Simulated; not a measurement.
**MoTe2 (P6_3/mmc): electronic structure**

What is the electronic structure of MoTe2 (P6_3/mmc) at the cell found before?

Program: an electronic-structure code. Level of theory: DFT r²SCAN, scalar-relativistic, plane waves, PAW. These are calculated values, not measurements.

The runs add the D3(BJ) dispersion term to the functional named.

## Step 1: The starting structure

The structure is hexagonal, space group P6_3/mmc (No. 194). The conventional cell has a = 3.538 Å, b = 3.538 Å, c = 14.106 Å, α = 90.00°, β = 90.00°, γ = 120.00°. Around Te (site symmetry 3m) lie 3 Mo at 2.72 Å. Mo (site symmetry -6m2) has 6 Te at 2.72 Å as nearest neighbours.

Structure file:

```
CELL_PARAMETERS angstrom
3.53764 0.00000 0.00000
-1.76882 3.06368 0.00000
0.00000 0.00000 14.10577
ATOMIC_POSITIONS crystal
Te 0.33333 0.66667 0.62289
Te 0.66667 0.33333 0.12289
Te 0.33333 0.66667 0.87711
Te 0.66667 0.33333 0.37711
Mo 0.33333 0.66667 0.25000
Mo 0.66667 0.33333 0.75000
```

## Step 2: The electronic structure

input.yaml reads:

```yaml
crystal:
  lattice:
    - [3.5376377497, 0.0, 0.0]
    - [-1.7688188748, 3.0636841606, 0.0]
    - [0.0, 0.0, 14.1057701329]
  atoms:
    - { symbol: Te, position: [0.3333333333, 0.6666666667, 0.6228877776] }
    - { symbol: Te, position: [0.6666666667, 0.3333333333, 0.1228877776] }
    - { symbol: Te, position: [0.3333333333, 0.6666666667, 0.8771122224] }
    - { symbol: Te, position: [0.6666666667, 0.3333333333, 0.3771122224] }
    - { symbol: Mo, position: [0.3333333333, 0.6666666667, 0.25] }
    - { symbol: Mo, position: [0.6666666667, 0.3333333333, 0.75] }
basis:
  ecutwfc: 500
  ecutrho_ratio: 4
kpoints:
  mp_grid: { grid: [8, 8, 2] }
  band_path:
    path:
      - [[0.0, 0.0, 0.0], [0.5, 0.0, 0.0], [0.33333333, 0.33333333, 0.0], [0.0, 0.0, 0.0], [0.0, 0.0, 0.5], [0.5, 0.0, 0.5], [0.33333333, 0.33333333, 0.5], [0.0, 0.0, 0.5]]
      - [[0.5, 0.0, 0.5], [0.5, 0.0, 0.0]]
      - [[0.33333333, 0.33333333, 0.5], [0.33333333, 0.33333333, 0.0]]
    npoints: 14
hamiltonian:
  xc: r2scan
  dispersion: d3bj
scf:
  occupations: { method: gaussian, width: 0.05 }
  n_extra_bands: 23
output:
  forces: true
  stress: true
  eigenvalues: true
  populations: true
  dos: { projected: true, de: 0.02, nscf_kmesh: { grid: [12, 12, 3] } }
  bader: true
```

Run with:

```bash
> dft run input.yaml --threads 4 --pin off --max-ram 10240MiB --backend cpu --events-out ev --progress --plain --runs-dir out
```

What does the calculation give? Wanted: pressure; gap; Bader charges.

**Answer**, as computed:

| quantity | value |
| --- | --- |
| pressure | -0.02 GPa |
| gap | 0.87 eV on the path, indirect |
| Bader charges | Te -0.34; Mo +0.68 e |

What this shows: The valence top lies at Γ and the conduction bottom between K and Γ, 0.87 eV higher: an indirect gap; the top 0.3 eV of the valence band is led by Mo 4d (57 % of the projected weight, then Te 5p with 39 %), the lowest 0.3 eV of the conduction band by Mo 4d (70 % of the projected weight, then Te 5p with 26 %). It is the Kohn-Sham gap of a semilocal functional; such gaps usually fall short of measured ones. The Bader partition leaves Mo most positive, at +0.68 e. Measured lattice constant a of MoTe2: 3.52085 Å (quoted in “MBE growth of 2H-MoTe2 and 1T'-MoTe2 on 3D substrates”, 2017, arxiv:1705.00651). This calculation gives 3.538 Å (+0.5 %). The calculation is for 0 K without zero-point motion. Measured lattice constant c of MoTe2: 13.9664 Å (quoted in “MBE growth of 2H-MoTe2 and 1T'-MoTe2 on 3D substrates”, 2017, arxiv:1705.00651). This calculation gives 14.106 Å (+1.0 %). Against the measured gap of MoTe2, 0.88 eV (indirect; 300 K; quoted in “Broadband infrared study of pressure-tunable Fano resonance and metallization transition in 2H-MoTe2”, 2022, pmc:9569381), the calculated 0.87 eV is off by -1.5 %. 2 values of this kind are on record (0.88 to 0.96 eV); this one was drawn at random among those near their median, those with a stated uncertainty first. Spin–orbit coupling is missing here, so the miss isn't the functional's alone.

**Sources of the measured values.**

Refinement of the X-ray pair distribution function of a ground, Te-flux-grown powder at 300 K gives a = 3.5186 Å and c = 13.9631 Å [11]. The smallest, indirect gap was measured in three ways on crystals grown by chemical vapour transport: 0.83 ± 0.05 eV from the threshold voltages of ionic-liquid-gated flakes at 270 K, 0.88 ± 0.05 eV from the extrapolated optical absorption edge at room temperature, and 0.96 ± 0.02 eV from tunnelling band onsets at 77 K [3]. The errors stand for band tails, the unknown energy of the phonon involved and sample-to-sample scatter, respectively [3]. Cooling widens the gap, which may explain part of the higher tunnelling value. Ellipsometry on exfoliated multilayers places the A exciton at 1.062 eV [10]; this is a bound state, so it lies below the direct quasiparticle gap. At 1550 nm the refractive index is about 4.84 in-plane and 3.3 out-of-plane [10], the latter being harder to determine by this technique. Photoemission from bulk-like flakes at 30–40 K gives a valence-band splitting at K of 252 meV, larger than in the monolayer and bilayer [8]. The splitting contains both spin-orbit and interlayer coupling, so a scalar-relativistic calculation is no match for it. The hole mass fitted at K along Γ–K is 1.56 m₀, about 2.5 times the value calculated in the same paper [8]; it depends on the fit range and should be used with caution.

Room-temperature Raman spectra of commercial crystals show E₂g² at 26.9, E₁g at 119.6 (edge plane only), A₁g at 173.3 and E₂g¹ at 234.0 cm⁻¹ with 632.8 nm excitation [1]. With 488 nm excitation, A₁g is at 174.47 cm⁻¹ and the high-frequency in-plane mode, there labelled E₂g², at 235.80 cm⁻¹ [2]; the two sets thus differ by 1–2 cm⁻¹. Bands at 143.3, 183.4, 201.7 and 207.4 cm⁻¹ are assigned to second-order processes at M [1] and are not zone-centre frequencies. The silent bulk modes B₂g (40.3 cm⁻¹), E₂u (117.2 cm⁻¹) and B₁u (168.9 cm⁻¹) are derived from a force-constant fit to N-layer Raman data [4]. The infrared-active E₁u mode appears at 235 cm⁻¹ in absorption spectra taken under pressure [5]. Resistivity indicates metallization at 15 GPa [6]. Muon spin rotation finds a local field that saturates at 200 mT at low temperature, read as long-range magnetic order below about 40 K [11]. A later study concludes that the host has no intrinsic magnetic order and that the signal comes from a magnetic muonium state [7]; on that reading the field does not describe the undisturbed crystal. In a few-layer film on sapphire with Te:Mo = 1.91, the Mo 3d₅/₂ and 3d₃/₂ binding energies are 227.8 and 230.9 eV, and those of Te 3d₅/₂ and 3d₃/₂ are 572.4 and 582.8 eV [9]. The separation of the two 3d₅/₂ levels, 344.7 eV [9], does not depend on the energy reference and is the safer quantity to compare.

Sources

[1] "Polarization analysis of first- and second-order Raman scattering from MoTe$_2$ single crystal" (2016, arXiv:1612.06218)
[2] "MBE growth of 2H-MoTe2 and 1T'-MoTe2 on 3D substrates" (2017, arXiv:1705.00651)
[3] "Surface transport and band gap structure of exfoliated 2H-MoTe$_2$ crystals" (2014, arXiv:1407.1219)
[4] "Unified description of the optical phonon modes in $N$-layer MoTe$_2$" (2015, arXiv:1509.02823)
[5] "Broadband infrared study of pressure-tunable Fano resonance and metallization transition in 2H-MoTe2" (2022, doi:10.1038/s41598-022-22089-0)
[6] "Superconductivity in Weyl Semimetal Candidate MoTe2" (2015, arXiv:1508.03502)
[7] "Hydrogen-impurity induced unconventional magnetism in semiconducting molybdenum ditelluride" (2022, arXiv:2206.03051)
[8] "Direct Measurement of the Electronic Structure and band gap nature of atomic-layer-thick 2H-MoTe2" (2020, arXiv:2001.05894)
[9] "Structural and Electrical Properties of MoTe$_2$ and MoSe$_2$ Grown by Molecular Beam Epitaxy" (2016, arXiv:1603.02656)
[10] "Optical Constants of Several Multilayer Transition Metal Dichalcogenides Measured by Spectroscopic Ellipsometry in the 300–1700 nm Range: High Index, Anisotropy, and Hyperbolicity" (2022, doi:10.1021/acsphotonics.2c00433)
[11] "Magnetism in Semiconducting Molybdenum Dichalcogenides" (2017, arXiv:1711.05392)

From “MBE growth of 2H-MoTe2 and 1T'-MoTe2 on 3D substrates”, 2017, arxiv:1705.00651, for a bulk crystal of MoTe2: lattice constant a 3.52085 Å; lattice constant c 13.9664 Å.

From “Broadband infrared study of pressure-tunable Fano resonance and metallization transition in 2H-MoTe2”, 2022, pmc:9569381, for a bulk crystal of MoTe2 at 300 K: band gap 0.88 ± 0.05 eV (indirect).

The r2SCAN+D3(BJ) single point behind this (6 atoms in its input) took 47 s on 4 threads of Intel Xeon at 2.7 GHz, with a peak memory of 1.4 GiB. The machine was shared, so the time is rough. The program was a development build.
